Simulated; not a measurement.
Structure search: one ZrCoF₆ candidate

Theory: DFT PBE, scalar-relativistic, plane waves, PAW. Cutoff 420 eV, Gaussian smearing, Γ-centred meshes. Cell and atoms relax first on a coarse mesh, the cell is then made exact in the group found at 0.06 to 0.08 Å, and last on a converged mesh; the steps can't lower the symmetry of their start. Collinear spin, starting moments Co 3.0 μB.

Recipe of this trial structure of ZrCoF₆: random cell by space group and Wyckoff sites (F-43m, No. 216). Lengths were set from tabulated atomic sizes, so they are only a guess.

```
Zr Co F
1.0
     0.00000    3.64135    3.64135
     3.64135    0.00000    3.64135
     3.64135    3.64135    0.00000
Zr Co F
1 1 6
Direct
  0.00000 0.00000 0.00000
  0.25000 0.25000 0.25000
  0.71555 0.28445 0.28445
  0.28445 0.71555 0.71555
  0.28445 0.71555 0.28445
  0.71555 0.28445 0.71555
  0.28445 0.28445 0.71555
  0.71555 0.71555 0.28445
```

Energies over the elements count from the elements' standard structures at the same level (F₂ as a molecule), with no fitted energy shifts.

Problem. Describe the relaxed structure.

Solution. The symmetry stays F-43m (No. 216). The volume per atom grows by 24.2 %, from 12.1 to 15.0 Å³. The shortest distance goes from 2.07 Å (Zr–F) to 2.00 Å (Zr–F). The end is written in a standard setting, so origin, axes and order of atoms can differ from the start's. Conventional cell: a = 7.828 Å. Around Zr lie 6 F at 2.00 Å and 4 Co at 3.39 Å; around Co lie 12 F at 2.77 Å and 4 Zr at 3.39 Å; F is surrounded by 1 Zr at 2.00 Å, 8 F at 2.71–2.83 Å and 2 Co at 2.77 Å.

```xyz
8
Lattice="0.0000 3.9138 3.9138 3.9138 0.0000 3.9138 3.9138 3.9138 0.0000" Properties=species:S:1:pos:R:3 pbc="T T T"
Zr    0.0000    0.0000    0.0000
Co    1.9569    1.9569    1.9569
F     1.9983    3.9138    3.9138
F     5.8294    3.9138    3.9138
F     3.9138    5.8294    3.9138
F     3.9138    1.9983    3.9138
F     3.9138    3.9138    5.8294
F     3.9138    3.9138    1.9983
```

Problem. Give its energy and gap.

Solution. The formation energy is −2.365 eV/atom. The gap on the 6×6×6 mesh of the 8-atom cell is 0.63 eV and the net moment per atom is 0.38 μB. The moment by site is Co 2.7 μB.

The last run used collinear spin and Gaussian smearing of 0.02 eV. Kohn–Sham gaps at this level usually fall short of measured ones. No Hubbard U is applied to the 3d shell of Co. Another magnetic order may lie lower. Symmetry constrained the relaxation, so the result can be a saddle point. Another cell of the same search, in Fm-3m, lies 0.60 eV/atom lower, so this cell isn't the stable form at this level. A cell as deposited in COD, relaxed alike (R-3), lies 23 meV/atom below the lowest cell that the search refined. Site moments count only spheres around the atoms; the net moment includes the space between them.

Time and hardware: 4 of the runs behind this (PBE cell relaxation; inputs of 8 atoms) took 24 to 85 s of wall time each, on one thread of Intel Xeon 6975P-C (Granite Rapids). Launch command: `dft run input.yaml --threads 1 --pin off --max-ram 2560MiB --backend cpu --events-out ev --progress --plain --runs-dir out`. The hosts were shared with other jobs. The program was a development build.
